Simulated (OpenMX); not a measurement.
Set up this calculation in OpenMX 3.8.5, as the native input.

```
Task                : single point
Functional          : PBE
Potentials or basis : OpenMX 2013 PBE set, In7.0-s3p2d2, Pd7.0-s3p2d2, grid cutoff 500 Ry
k mesh              : 7 × 7 × 7
Occupations         : fermi-dirac, width 0.05 eV
Spin                : no spin polarisation
Mixing scheme       : rmm-diisk
SCF threshold       : 1e-08 Ha
Solver              : band
Max SCF cycles      : 100
```

The system is InPd.

```
CELL_PARAMETERS angstrom
3.20645 0.00000 0.00000
0.00000 3.20645 0.00000
0.00000 0.00000 3.27188
ATOMIC_POSITIONS crystal
In 0.00000 0.00000 0.00000
Pd 0.50000 0.50000 0.50000
```

The cell comes from a database or a generator and needn't be the stable form of this composition.

These files were run (other wordings do the same):

InPd.dat

```
System.CurrrentDirectory             ./
System.Name                          InPd
DATA.PATH                            ./DFT_DATA13
level.of.stdout                      1
level.of.fileout                     1
Species.Number                       2
<Definition.of.Atomic.Species
  In  In7.0-s3p2d2           In_PBE13
  Pd  Pd7.0-s3p2d2           Pd_PBE13
Definition.of.Atomic.Species>

Atoms.Number                         2
Atoms.SpeciesAndCoordinates.Unit     FRAC
<Atoms.SpeciesAndCoordinates
    1  In    0.0000000000    0.0000000000    0.0000000000   6.500  6.500
    2  Pd    0.5000000000    0.5000000000    0.5000000000   8.000  8.000
Atoms.SpeciesAndCoordinates>

Atoms.UnitVectors.Unit               Ang
<Atoms.UnitVectors
     3.2064470844    0.0000000000    0.0000000000
     0.0000000000    3.2064470844    0.0000000000
     0.0000000000    0.0000000000    3.2718847800
Atoms.UnitVectors>

scf.XcType                           GGA-PBE
scf.SpinPolarization                 off
scf.ElectronicTemperature            580.226
scf.energycutoff                     500.0
scf.maxIter                          100
scf.EigenvalueSolver                 band
scf.Kgrid                            7 7 7
scf.Mixing.Type                      rmm-diisk
scf.Init.Mixing.Weight               0.05
scf.Min.Mixing.Weight                0.001
scf.Max.Mixing.Weight                0.3
scf.Mixing.History                   25
scf.Mixing.StartPulay                8
scf.criterion                        1.0e-8
scf.stress.tensor                    on
MD.Type                              nomd
```

InPd.std

```
*******************************************************
 Welcome to OpenMX   Ver. 3.8.5
 Copyright (C), 2002-2014, T. Ozaki
 OpenMX comes with ABSOLUTELY NO WARRANTY.
 This is free software, and you are welcome to
 redistribute it under the constitution of the GNU-GPL.
*******************************************************

Automatic determination of Kerker_factor:   0.505233495941

<Input_std>  Your input file was normally read.
<Input_std>  The system includes 2 species and 2 atoms.

*******************************************************
                     PAO and VPS
*******************************************************

<SetPara_DFT>  PAOs of species In were normally found.
<SetPara_DFT>  PAOs of species Pd were normally found.
<SetPara_DFT>  VPSs of species In were normally found.
               In_PBE13.vps is j-dependent.
               In case of scf.SpinOrbit.Coupling=off,
               j-dependent pseudo potentials are averaged by j-degeneracy,
               which corresponds to a scalar relativistic treatment.
<SetPara_DFT>  VPSs of species Pd were normally found.
               Pd_PBE13.vps is j-dependent.
               In case of scf.SpinOrbit.Coupling=off,
               j-dependent pseudo potentials are averaged by j-degeneracy,
               which corresponds to a scalar relativistic treatment.

*******************************************************
     Fourier transform of PAO and projectors of VNL
*******************************************************

<FT_PAO>          Fourier transform of pseudo atomic orbitals
<FT_NLP>          Fourier transform of non-local projectors
<FT_ProExpn_VNA>  Fourier transform of VNA separable projectors
<FT_VNA>          Fourier transform of VNA potentials
<FT_ProductPAO>   Fourier transform of product of PAOs

*******************************************************
  Allocation of atoms to proccesors at MD_iter=    1
*******************************************************

[... 122 lines left out ...]
 Sum of MulP: up   =    14.50000 down          =    14.50000
              total=    29.00000 ideal(neutral)=    29.00000
<DFT>  Total Spin Moment (muB) =  0.000000000000
<DFT>  Mixing_weight= 0.030000000000
<DFT>  Uele   =  -22.920559876972  dUele     =   0.000000000970
<DFT>  NormRD =    0.000000000045  Criterion =   0.000000010000
<MD= 1>  Force calculation
  Force calculation #1
  Force calculation #2
  Force calculation #3
  Force calculation #4
  Force calculation #5
  Stress calculation #1
  Stress calculation #2
  Stress calculation #3
  Stress calculation #4
  Stress calculation #5
<MD= 1>  Total Energy
  Force calculation #6
  Force calculation #7

*******************************************************
                  Dipole moment (Debye)
*******************************************************

 Absolute D      163.66215878

                      Dx                Dy                Dz
 Total            -93.73411164      -93.73411190      -95.98507592
 Core             123.20982748      123.20982748      125.72431375
 Electron        -216.94393911     -216.94393938     -221.70938967
 Back ground       -0.00000000       -0.00000000       -0.00000000

*******************************************************
               Stress tensor (Hartree/bohr^3)
*******************************************************

      -0.00043801       -0.00000000       -0.00000000
      -0.00000000       -0.00043802       -0.00000000
      -0.00000000       -0.00000000       -0.00046863

*******************************************************
                Total Energy (Hartree) at MD = 1
*******************************************************

  Uele  =     -22.920559876972

  Ukin  =      87.847565677968
  UH0   =   -2462.389358367908
  UH1   =       0.006924401829
  Una   =     -69.955503578715
  Unl   =     -15.274896659175
  Uxc0  =     -12.059361101878
  Uxc1  =     -12.059361101878
  Ucore =    2327.703533882922
  Uhub  =       0.000000000000
  Ucs   =       0.000000000000
  Uzs   =       0.000000000000
  Uzo   =       0.000000000000
  Uef   =       0.000000000000
  UvdW  =       0.000000000000
  Utot  =    -156.180456846834

*******************************************************
             MD or geometry opt. at MD = 1
*******************************************************

outputting data on grids to files...

The calculation was normally finished.
```

Potentials or basis: OpenMX 2013 PBE set, In7.0-s3p2d2, Pd7.0-s3p2d2, grid cutoff 500 Ry.

Launch:

```sh
$ openmx InPd.dat -nt 1 > InPd.std
```

Results of the run:

The pressure is 13.2 GPa and the band gap on the k mesh is none (metal or under the smearing width).

Caveat: the basis of atomic orbitals isn't converged, which shifts pressures, moduli and gaps.

It took 100 s on 1 thread of Arm Neoverse V2, on a shared host, peak memory 0.94 GiB.
